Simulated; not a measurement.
**ScTe, one cell by several methods**

```
CELL_PARAMETERS angstrom
4.16335 0.00000 0.00000
-2.08168 3.60557 0.00000
0.00000 0.00000 6.88288
ATOMIC_POSITIONS crystal
Sc 0.00000 0.00000 0.00000
Sc 0.00000 0.00000 0.50000
Te 0.33333 0.66667 0.25000
Te 0.66667 0.33333 0.75000
```

Atom numbers follow the list: Sc1, Sc2, Te3, Te4.

The cell is the one relaxed in the Materials Project (mp-10026), not relaxed further here; entries there can be hypothetical.

No spin–orbit coupling, which matters for the heavy atoms here.

Methods: DFT, r2SCAN, PAW with the program's default frozen-core files, scalar-relativistic; DFT, r2SCAN, all-electron PAW with datasets made for the crystal, scalar-relativistic; DFT, r2SCAN, all-electron LAPW, scalar-relativistic.

For PAW: a Γ-centred 10×10×6 k mesh, Fermi–Dirac smearing of 0.03 eV, cutoff 500 eV, no spin polarisation; the PAW files were made with PBE, and the program remakes their frozen cores for this functional. The crystal-made all-electron datasets (AE datasets) take a cutoff of 240 eV at this cell. LAPW targets a basis error of 1 meV/atom. The runs share mesh, smearing and spin set-up. Plane-wave (PAW) pressures include the program's estimate of the Pulay term.

Stress and pressure are positive in compression.

No spin–orbit coupling: at heavy atoms the gradients can be off by tens of per cent for that reason.

In a metal, gradients converge slowly with the k mesh: the values move by tens of per cent from one mesh to another, at times in sign, so only the comparison on one mesh counts.

Levels count from the Fermi level.

| quantity | PAW | AE datasets | LAPW |
| --- | --- | --- | --- |
| pressure (GPa) | -0.33 | -0.33 | -0.33 |
| stress xx (GPa) | -0.24 | -0.23 | -0.23 |
| stress zz (GPa) | -0.51 | -0.51 | -0.51 |
| highest filled level at K (eV) | -4.246 | -4.248 | -4.247 |
| lowest empty level at K (eV) | 0.245 | 0.245 | 0.245 |
| highest filled level at Γ (eV) | -1.134 | -1.135 | -1.135 |
| lowest empty level at Γ (eV) | 0.032 | 0.032 | 0.032 |
| highest filled level at H (eV) | -3.918 | -3.920 | -3.920 |
| lowest empty level at H (eV) | 0.299 | 0.299 | 0.299 |
| field gradient Vzz at Sc1 (10²¹ V/m²) | ? | -3.12 | – |
| field gradient Vzz at Te3 (10²¹ V/m²) | ? | ? | – |

Task: Fill in "AE datasets" for the row "field gradient Vzz at Te3 (10²¹ V/m²)".

Result: 2.05.

Task: Give the missing entry: row "field gradient Vzz at Sc1 (10²¹ V/m²)", column "PAW".

Result: -3.01.

Task: Fill in "PAW" for the row "field gradient Vzz at Te3 (10²¹ V/m²)".

Result: 2.10.

Cost: 3 timed runs behind this (inputs of 4 atoms) needed 59 to 70 s of wall time each, on one thread (processor not recorded). The program was a development build.
